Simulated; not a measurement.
# TiSi: the effect of functional

TiSi:

```
Ti Si
1.0
     3.74761    0.00000    0.00000
     0.00000    1.78228    2.11057
     0.00000   -1.78228    2.11057
Ti Si
1 1
Direct
  0.00000 0.04484 0.04484
  0.50000 0.55666 0.55666
```

The cell comes from a database or a generator and needn't be the stable form of this composition.

The cell isn't the ideal one: volume scaled by 0.96.

Alike in all runs:

```yaml
Program: an electronic-structure code
Task: single point
Potentials_or_basis: all-electron LAPW, scalar-relativistic
Basis_error_allowed: 0.001 eV/atom
k_mesh: 7 × 10 × 10
Occupations: fermi-dirac, width 0.05 eV
Spin: no spin polarisation
```

```csv
functional,cutoff,pressure (GPa),largest force (eV/Å)
LDA,244 eV (chosen from the basis error),-2.6,0.04
PBEsol,244 eV (chosen from the basis error),?,?
r2SCAN,245 eV (chosen from the basis error),4.0,0.06
```

Problem. What does the run with functional PBEsol give?

Solution. Pressure 1.3 GPa; largest force 0.05 eV/Å.

Timing: 3 timed runs behind this (inputs of 2 atoms) took 64 s to 2 min of wall time each, on one thread of Intel Xeon at 2.5 GHz (Skylake/Cascade Lake). The hosts were shared, so the times are rough. The program was a development build.
